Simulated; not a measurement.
# CoCN (R3m): further runs

The runs below take CoCN through relaxation of the atoms, with PBE.

Program: an electronic-structure code. These are calculated values, not measurements. Logs are shortened: lines on timing, memory, paths and dates and some standing lists are left out, and cuts for length are marked.

### 1 The crystal as given

Symmetry: R3m, No. 160, trigonal system. The conventional cell has a = 2.804 Å, b = 2.804 Å, c = 10.388 Å, α = 90.00°, β = 90.00°, γ = 120.00°. Co (site symmetry 3m) is surrounded by 3 N at 1.97 Å and 3 C at 1.98 Å. N (site symmetry 3m) has 1 C at 1.21 Å as nearest neighbours. Around C (site symmetry 3m) lie 1 N at 1.21 Å.

The cell comes from a database or a generator and needn't be the stable form of this composition.

### 2 Relaxation of the atoms, PBE, collinear spin, ferromagnetic start, 7.86 Å³/atom

Contents of input.yaml:

```yaml
crystal:
  lattice:
    - [1.40198823, 0.809438282, 3.4627562882]
    - [-1.40198823, 0.809438282, 3.4627562882]
    - [0.0, -1.618876564, 3.4627562882]
  atoms:
    - { symbol: Co, position: [0.002505, 0.002505, 0.002505], spin: 2.0 }
    - { symbol: "N", position: [0.561834, 0.561834, 0.561834] }
    - { symbol: C, position: [0.44487767, 0.44487767, 0.44487767] }
hamiltonian:
  xc: pbe
  pseudopotentials: { kind: paw }
magnetization:
  spin_polarized: true
kpoints:
  mp_grid: { grid: [9, 9, 9] }
scf:
  occupations: { method: fermi_dirac, width: 0.05 }
output:
  forces: true
  stress: true
  eigenvalues: true
  write_density: true
  write_potential: true
  elf: true
  volumetric_format: npy
relax:
  f_tol: 0.01
  max_steps: 40
```

Potentials or basis: built-in PAW.

Started as:

```bash
dft run input.yaml --threads 2 --pin off --max-ram 5632MiB --backend cpu --events-out ev --progress --plain --runs-dir out
```

Standard output:

```text
Warning: output.stress: scf.convergence.dr2_threshold = 1e-7 eV (the SCF's general default) is looser than the 3e-10 eV advised for a printed stress (1e-10 eV for each atom of the cell: 3). What an SCF threshold leaves in a stress goes as its square root, and in the free energy as the threshold itself, and one threshold admits the most on a small cell: of the crystals measured, under no hybrid functional and no lock of the moments, on runs that ended without the residual-converged pass, on stresses that held no estimate of that error, the worst erred by over 100 MPa in a component at 1e-7 eV an atom and by under 5 at 1e-10. Every solve of this run answers to scf.convergence.dr2_threshold, and the tensor of one is reported: a single SCF on the reported geometry and on this run's grids (its basis.xc_grid and basis.ecutrho_ratio typed), with scf.convergence.dr2_threshold at 3e-10 eV or tighter, prints it and tightens no other solve. Else set scf.convergence.dr2_threshold to 3e-10 eV or tighter. The threshold is an SCF's pass mark: one that does not reach it within its budget of iterations ends unconverged, or closes short of it on a stop that the run arms, and scf.convergence.dr2_threshold's page says what that costs each kind of run
Warning: RAYON_NUM_THREADS=2 ignored (pool sized by the plan → 2); use --threads N
Engine: dft, aarch64-unknown-linux-gnu
Pseudopotentials: kind: paw
Pseudopotential: Co, paw, valence charge 17, recommended cutoff 420 eV (normal), Co.paw
Pseudopotential: N, paw, valence charge 5, recommended cutoff 420 eV (normal), N.paw
Pseudopotential: C, paw, valence charge 4, recommended cutoff 420 eV (normal), C.paw
Functional definition: PBE
  parameter kappa = 0.804
  parameter beta = 0.06672455060314922
  exchange = pbe_x(kappa = kappa, mu = beta*pi^2/3)
  correlation = pbe_c(beta = beta)
Crystal: 3 atoms, lattice volume = 23.578 Å³
Basis set: ecut = 420 eV, 467 PW (Γ), exchange–correlation on 54×54×54 points (8 copies of the dense FFT grid, shifted against one another)
Bands: 18, of which v1, the nominal top of the filled ones, is band 13 counted from 1 (12 counted from 0)
Symmetry: 6 space group operations
Space group: R3m (ITA 160), of the structure as read, at distance tolerance 2.9e-5 Å
Magnetic group: BNS 160.65 (UNI 1295), of the structure as read, at distance tolerance 2.9e-5 Å
k-points: 85 of 729 (time reversal used)
Non-local potential: Co, projectors of the file, l = 0: 3, l = 1: 2, l = 2: 3, l = 3: 1
Non-local potential: N, projectors of the file, l = 0: 2, l = 1: 2, l = 2: 1
Non-local potential: C, projectors of the file, l = 0: 2, l = 1: 2, l = 2: 1
PAW form: soft (Blöchl's): semilocal exchange-correlation on the pseudo side does not see the compensation charge
PAW one-centre angular grid: Co, 590 points (default); XC on 64 Gauss nodes
PAW one-centre angular grid: N, 110 points (default); XC on 64 Gauss nodes
PAW one-centre angular grid: C, 110 points (default); XC on 64 Gauss nodes
Initial density: superposition of atomic densities (chi_scale 0.1, normalization cell, long waves kept (reshape's long-wave potential 0.01 eV rms))
Starting moments: Σ|m| = 2 μB on 1 of 3 sites
Initial wavefunctions: pseudopotential atomic-orbital guess
Functional: x = pbe(κ = 0.804, μ = 0.2195149727645171), c = pbe(β = 0.06672455060314922)
SCF iter   1: F=—  HF=-5759.051955 eV  |F-HF|=—  |Δ(HF+E_count)|=         —  Δρ=5.93e-2 (↑5.63e-2 ↓5.93e-2)  dr2=2.25e0  dr2_m=6.70e-2  M=1.794 μB ∫|m|=1.879 μB  β_m=0.30  ethr=3.10e-3  ⟨swp⟩=5.7  Hψ=13135  notcnv=0
Mixer restart at iter 1: flushing history
preconditioner: auto → none  [metal: Δε(μ)=0.005 eV  Ē_g=12.604 eV  σ=0.050 eV  W_gap=0.02  n_scr=8 (ndim 8)  ℏωp=32.4 eV  f_vac=0.000  D(μ)=2.15/eV (n_scr^D=28)  sad-step TF]
SCF iter   2: F=—  HF=-5758.719441 eV  |F-HF|=—  |Δ(HF+E_count)|=   3.33e-1  Δρ=4.28e-2 (↑3.76e-2 ↓4.28e-2)  dr2=1.11e0  dr2_m=5.01e-2  M=1.692 μB ∫|m|=1.779 μB  β_m=0.50  ethr=3.10e-3  ⟨swp⟩=2.0  Hψ=5172  notcnv=0  defer=10
SCF iter   3: F=—  HF=-5759.366902 eV  |F-HF|=—  |Δ(HF+E_count)|=   6.47e-1  Δρ=4.29e-2 (↑4.29e-2 ↓1.76e-2)  dr2=3.51e-1  dr2_m=7.90e-2  M=1.558 μB ∫|m|=1.658 μB  β_m=0.49  ethr=3.10e-3  ⟨swp⟩=3.1  Hψ=5985  notcnv=0  defer=10
SCF iter   4: F=—  HF=-5759.389118 eV  |F-HF|=—  |Δ(HF+E_count)|=   2.22e-2  Δρ=4.01e-2 (↑2.06e-2 ↓4.01e-2)  dr2=1.91e-1  dr2_m=1.74e-1  M=1.350 μB ∫|m|=1.452 μB  β_m=0.74  ethr=1.35e-3  ⟨swp⟩=2.8  Hψ=6483  notcnv=0  defer=10
SCF iter   5: F=—  HF=-5760.084866 eV  |F-HF|=—  |Δ(HF+E_count)|=         —  Δρ=1.43e-1 (↑1.21e-1 ↓1.43e-1)  dr2=2.63e-1  dr2_m=3.72e0  M=0.128 μB ∫|m|=0.224 μB  β_m=1.00  ethr=7.34e-4  ⟨swp⟩=2.7  Hψ=5616  notcnv=0  defer=10
Mixer restart at iter 5: flushing history
SCF iter   6: F=—  HF=-5760.259339 eV  |F-HF|=—  |Δ(HF+E_count)|=   1.74e-1  Δρ=5.41e-2 (↑5.41e-2 ↓3.50e-2)  dr2=1.74e0  dr2_m=4.44e-2  M=0.038 μB ∫|m|=0.073 μB  β_m=0.74  ethr=1.92e-4  ⟨swp⟩=3.8  Hψ=8817  notcnv=0  defer=7
SCF iter   7: F=—  HF=-5761.496115 eV  |F-HF|=—  |Δ(HF+E_count)|=    1.24e0  Δρ=1.11e-1 (↑9.95e-2 ↓1.11e-1)  dr2=9.44e0  dr2_m=1.01e-2  M=0.017 μB ∫|m|=0.038 μB  β_m=0.49  ethr=1.92e-4  ⟨swp⟩=4.1  Hψ=10358  notcnv=0  defer=1  recentre
SCF iter   8: F=—  HF=-5759.952460 eV  |F-HF|=—  |Δ(HF+E_count)|=    1.54e0  Δρ=3.54e-2 (↑3.54e-2 ↓1.90e-2)  dr2=4.95e-1  dr2_m=1.65e-2  M=0.024 μB ∫|m|=0.048 μB  β_m=0.38  ethr=1.92e-4  ⟨swp⟩=3.9  Hψ=9680  notcnv=0
SCF iter   9: F=—  HF=-5759.854345 eV  |F-HF|=—  |Δ(HF+E_count)|=   9.81e-2  Δρ=9.27e-3 (↑9.27e-3 ↓6.30e-3)  dr2=1.70e-2  dr2_m=1.01e-2  M=0.016 μB ∫|m|=0.035 μB  β_m=0.49  ethr=1.92e-4  ⟨swp⟩=2.5  Hψ=7652  notcnv=0
SCF iter  10: F=—  HF=-5759.852462 eV  |F-HF|=—  |Δ(HF+E_count)|=   1.88e-3  Δρ=1.31e-3 (↑1.08e-3 ↓1.31e-3)  dr2=2.48e-4  dr2_m=2.38e-4  M=0.002 μB ∫|m|=0.007 μB  β_m=0.49  ethr=6.54e-5  ⟨swp⟩=2.1  Hψ=5184  notcnv=0
SCF iter  11: F=—  HF=-5759.852356 eV  |F-HF|=—  |Δ(HF+E_count)|=   1.06e-4  Δρ=5.05e-4 (↑5.05e-4 ↓2.68e-4)  dr2=9.25e-5  dr2_m=1.01e-5  M=0.001 μB ∫|m|=0.003 μB  β_m=0.61  ethr=9.52e-7  ⟨swp⟩=2.0  Hψ=4329  notcnv=0
SCF iter  12: F=—  HF=-5759.852354 eV  |F-HF|=—  |Δ(HF+E_count)|=   2.06e-6  Δρ=1.20e-4 (↑1.20e-4 ↓7.21e-5)  dr2=4.24e-6  dr2_m=9.28e-7  M=0.000 μB ∫|m|=0.001 μB  β_m=0.71  ethr=3.56e-7  ⟨swp⟩=2.3  Hψ=4321  notcnv=0
SCF iter  13: F=—  HF=-5759.852357 eV  |F-HF|=—  |Δ(HF+E_count)|=   2.15e-6  Δρ=4.71e-5 (↑4.71e-5 ↓3.25e-5)  dr2=7.93e-7  dr2_m=9.53e-8  M=0.000 μB ∫|m|=0.000 μB  β_m=0.79  ethr=1.63e-8  ⟨swp⟩=2.4  Hψ=4468  notcnv=0
SCF iter  14: F=—  HF=-5759.852357 eV  |F-HF|=—  |Δ(HF+E_count)|=   2.20e-7  Δρ=7.06e-6 (↑7.06e-6 ↓5.65e-6)  dr2=1.86e-8  dr2_m=6.06e-9  M=0.000 μB ∫|m|=0.000 μB  β_m=0.83  ethr=3.05e-9  ⟨swp⟩=2.6  Hψ=4753  notcnv=0
SCF iter  15: F=-5759.852357 eV  HF=-5759.852357 eV  |F-HF|=7.12e-9  |Δ(HF+E_count)|=   1.10e-8  Δρ=3.01e-6 (↑2.92e-6 ↓3.01e-6)  dr2=8.58e-9  dr2_m=1.63e-10  M=0.000 μB ∫|m|=0.000 μB  ethr=7.17e-11  ⟨swp⟩=5.9  Hψ=16949  notcnv=0
[... 49 lines left out ...]
SCF iter   5: F=—  HF=-5759.921583 eV  |F-HF|=—  |Δ(HF+E_count)|=   1.66e-7  Δρ=2.06e-5 (↑1.96e-5 ↓2.06e-5)  dr2=9.27e-8  dr2_m=6.19e-8  M=-0.000 μB ∫|m|=0.000 μB  β_m=0.41  ethr=6.81e-9  ⟨swp⟩=2.0  Hψ=4535  notcnv=0
iter 6 did not close the SCF: its close was put off for a magnetic moment that had not settled (scf_convergence_deferred on its scf_iter line)
SCF iter   6: F=-5759.921583 eV  HF=-5759.921583 eV  |F-HF|=1.27e-8  |Δ(HF+E_count)|=   1.37e-8  Δρ=6.10e-6 (↑6.10e-6 ↓5.70e-6)  dr2=1.70e-8  dr2_m=2.13e-9  M=-0.000 μB ∫|m|=0.000 μB  β_m=0.59  ethr=3.57e-10  ⟨swp⟩=5.9  Hψ=17736  notcnv=0
iter 7 did not close the SCF: its close was put off for a magnetic moment that had not settled (scf_convergence_deferred on its scf_iter line)
SCF iter   7: F=-5759.921583 eV  HF=-5759.921583 eV  |F-HF|=2.95e-9  |Δ(HF+E_count)|=  5.61e-10  Δρ=2.35e-6 (↑2.35e-6 ↓1.94e-6)  dr2=3.53e-9  dr2_m=1.00e-10  M=0.000 μB ∫|m|=0.000 μB  β_m=0.67  ethr=6.54e-11  ⟨swp⟩=6.0  Hψ=15736  notcnv=0
SCF iter   8: F=-5759.921583 eV  HF=-5759.921583 eV  |F-HF|=1.46e-9  |Δ(HF+E_count)|=  8.73e-11  Δρ=1.61e-6 (↑1.61e-6 ↓1.42e-6)  dr2=1.65e-9  dr2_m=1.19e-11  M=0.000 μB ∫|m|=0.000 μB  ethr=1.36e-11  ⟨swp⟩=5.0  Hψ=14287  notcnv=0
the starting moments were not kept: the SCF closed with an absolute magnetisation of 3.2e-6 μB, where they sum to 2 μB in size (1 site). That is at most 0.1 of that sum. Measured as dr2_m measures the in/out step, that magnetisation stands 4.4e-12 eV from none, at or under the dr2_threshold of 1.2e-7 eV: it is no larger than a step whose dr2_m would equal this threshold.
SCF 5 converged in 8 iterations: F = -5759.921583 eV  dr2 = 1.65e-9
relax step   5: F+E_penalty+E_count = -5759.92158328 eV  Δ(F+E_penalty+E_count) = -4.259e-5 eV  max|allowed force component| = 1.246e-3 eV/Å  Δτ_max = 0.0013 Å  (8 SCF iters, dr2 threshold 1.20e-7 eV, accepted)
iter 1 solved again at ethr=1.00e-12 eV; its pass at ethr=3.10e-3 eV (dr2=6.73e-11 eV) is discarded
SCF iter   1: F=—  HF=-5759.921583 eV  |F-HF|=—  |Δ(HF+E_count)|=         —  Δρ=4.78e-7 (↑4.78e-7 ↓3.16e-7)  dr2=6.64e-11  dr2_m=1.29e-11  M=-0.000 μB ∫|m|=0.000 μB  β_m=0.65  ethr=1.00e-12  ⟨swp⟩=2.8  Hψ=12094  notcnv=0
preconditioner: auto → none  [metal: Δε(μ)=0.030 eV  Ē_g=12.435 eV  σ=0.050 eV  W_gap=0.15  n_scr=2 (ndim 8)  ℏωp=32.4 eV  f_vac=0.000  D(μ)=1.04/eV (n_scr^D=8)]
SCF iter   2: F=-5759.921583 eV  HF=-5759.921583 eV  |F-HF|=2.73e-11  |Δ(HF+E_count)|=  8.64e-11  Δρ=3.07e-7 (↑2.44e-7 ↓3.07e-7)  dr2=2.35e-11  dr2_m=3.87e-12  M=0.000 μB ∫|m|=0.000 μB  ethr=1.00e-12  ⟨swp⟩=4.3  Hψ=14450  notcnv=0
the starting moments were not kept: the SCF closed with an absolute magnetisation of 1.8e-6 μB, where they sum to 2 μB in size (1 site). That is at most 0.1 of that sum. Measured as dr2_m measures the in/out step, that magnetisation stands 1.4e-12 eV from none, at or under the dr2_threshold of 1.0e-7 eV: it is no larger than a step whose dr2_m would equal this threshold.
SCF 6 converged in 2 iterations: F = -5759.921583 eV  dr2 = 2.35e-11
relax step   6: F+E_penalty+E_count = -5759.92158329 eV  Δ(F+E_penalty+E_count) = -1.278e-9 eV  max|allowed force component| = 1.262e-3 eV/Å  Δτ_max = 0.0000 Å  (2 SCF iters, accepted)
SCF converged after 2 iterations
Magnetization: 0.0000 μB (13.0000 up, 13.0000 down)
Absolute magnetization: 0.0000 μB (∫|ρ↑−ρ↓|, with the PAW one-centre terms)
Spin contamination: 0.0000 ħ² per cell (⟨S²⟩ above its minimum at these occupations)
Per-site moments (μB) at R_I (Å): [(3.7022711193418433e-7, 0.8040152028145231), (-4.5214943345836885e-7, 0.5209891119456652), (1.7817805695948108e-7, 0.5209891119456652)]
Free energy (F): -5759.921583 eV
Harris-Foulkes:  -5759.921583 eV  (|F-HF|=2.73e-11)
Internal energy: -5759.912643 eV  (E = F + TS)
E sigma→0 (E₀):  -5759.917113 eV
Entropy (-TS):   -0.008940 eV (-2.980 meV/atom)
Fermi energy:    14.529472 eV
--- Per-component energies (eV) ---
  E_band       = -273.490230
  E_kinetic    = 676.085116
  E_local      = -3648.579319  (includes V_loc(G=0)·N_el)
  E_nonlocal   = 527.801622
  E_hartree    = 1512.105774
  E_xc         = -267.040986
  E_vxc        = -341.109017  (∫ρ·V_xc dr)
  E_paw        = -1740.442816  (= ΣΔE_a)
  E_vpaw       = -511.900013  (= ΣTr[D̂ρ^β])
  E_aug_tail   = 0.000172  (compensation charges beyond the density's cutoff)
  E_ewald      = -2819.842207
  E_smearing   = -0.008940  (= −TS)
  E_closure    = -0.000000  (closes the sum)
  Σ components = -5759.921583   (vs F -5759.921583, Δ=0.00e0)
--- Forces (eV/Å), atoms counted from 1 ---
  atom   1  Co     0.00000000    -0.00000000    -0.00074690
  atom   2  N      0.00000000     0.00000000    -0.00051691
  atom   3  C      0.00000000     0.00000000     0.00126178
  max |Σ_I F_I| component: 2.02e-6 eV/Å
--- Stress (GPa, compression-positive) ---
        6.899087       0.000000      -0.000000
        0.000000       6.899087      -0.000000
       -0.000000      -0.000000      24.354560
  P = ⅓ Tr σ = 12.7176 GPa (127.176 kbar)
--- Band table (eV; the first three rows and the last of 170) ---
  k-point 0 ↑: bands = ["-80.7805", "-44.1299", "-44.1299", "-43.9112", "-5.3399", "4.9627", "6.2229", "10.6189", "10.6189", "12.1052", "12.1052", "12.9658", "12.9658", "13.1335", "21.1309", "21.1309", "24.6823", "25.2424"]
  k-point 1 ↑: bands = ["-80.7796", "-44.1392", "-44.1321", "-43.9099", "-5.1765", "4.9407", "6.2689", "10.4393", "10.4500", "11.4000", "11.9135", "13.0163", "13.4890", "13.7056", "20.4699", "20.6985", "25.0522", "26.1052"]
  k-point 2 ↑: bands = ["-80.7772", "-44.1627", "-44.1378", "-43.9066", "-4.7320", "4.8269", "6.4259", "9.2025", "9.8841", "11.5095", "12.1804", "13.1421", "14.2218", "14.2326", "19.1502", "19.6095", "25.8035", "27.2473"]
  k-point 84 ↓: bands = ["-80.7795", "-44.1392", "-44.1322", "-43.9122", "-4.6161", "1.7196", "8.7634", "9.1628", "10.4710", "12.6050", "12.8444", "12.9125", "15.2782", "15.3588", "18.8700", "19.0973", "22.2748", "27.7612"]
--- Relaxed structure (6 steps of the walk, 6 accepted, 0 SCFs on fresh bases) ---
  F+E_penalty+E_count = -5759.92158329 eV   max|allowed force component| = 1.262e-3 eV/Å
  atoms:
    - { symbol: Co, position: [0.002150443790021082, 0.002150443790021082, 0.0021504437900210813] }
    - { symbol: N, position: [0.5643230254671442, 0.5643230254671442, 0.5643230254671441] }
    - { symbol: C, position: [0.4427432007428349, 0.4427432007428349, 0.4427432007428349] }
```

Run time: 30 s. Hardware: 2 threads of Arm Neoverse V2, shared host; peak memory 0.39 GiB.

What came out:

```yaml
Free_energy: -5759.9216 eV
Energy_gained_by_relaxing: 23.1 meV/atom
Ionic_steps: 6
Pressure_after_relaxing: 12.7 GPa
Band_gap_on_the_k_mesh: none (metal or under the smearing width)
Net_moment: 0.00 μB per cell
Absolute_moment: 0.00 μB per cell
```

Caveat: the starting moments collapsed, and a magnetic state may lie lower; the pressure holds a Pulay correction of +0.7 GPa for the finite cutoff; the starting moments weren't kept; the thresholds are loose for stress.

### 3 Relaxation of the atoms, PBE, collinear spin, ferromagnetic start, 8.02 Å³/atom

Changes to input.yaml since step 2:

```diff
@@ -2,5 +2,5 @@
   lattice:
-    - [1.40198823, 0.809438282, 3.4627562882]
-    - [-1.40198823, 0.809438282, 3.4627562882]
-    - [0.0, -1.618876564, 3.4627562882]
+    - [1.40198823, 0.809438282, 3.5348970442]
+    - [-1.40198823, 0.809438282, 3.5348970442]
+    - [0.0, -1.618876564, 3.5348970442]
   atoms:
@@ -22,6 +22,2 @@
   eigenvalues: true
-  write_density: true
-  write_potential: true
-  elf: true
-  volumetric_format: npy
 relax:
```

Potentials or basis: built-in PAW.

Started as:

```bash
dft run input.yaml --threads 2 --pin off --max-ram 5632MiB --backend cpu --events-out ev --progress --plain --runs-dir out
```

Wall time 23 s (2 threads of Arm Neoverse V2, shared host); peak memory 0.39 GiB.

It converged, with:

| Property | Result |
| --- | --- |
| Free energy | -5759.9750 eV |
| Energy gained by relaxing | 5.8 meV/atom |
| Ionic steps | 5 |
| Pressure after relaxing | 5.3 GPa |
| Band gap on the k mesh | none (metal or under the smearing width) |
| Net moment | 0.00 μB per cell |
| Absolute moment | 0.00 μB per cell |

Caveat: the starting moments collapsed, and a magnetic state may lie lower; the pressure holds a Pulay correction of +0.7 GPa for the finite cutoff; the starting moments weren't kept; the thresholds are loose for stress.
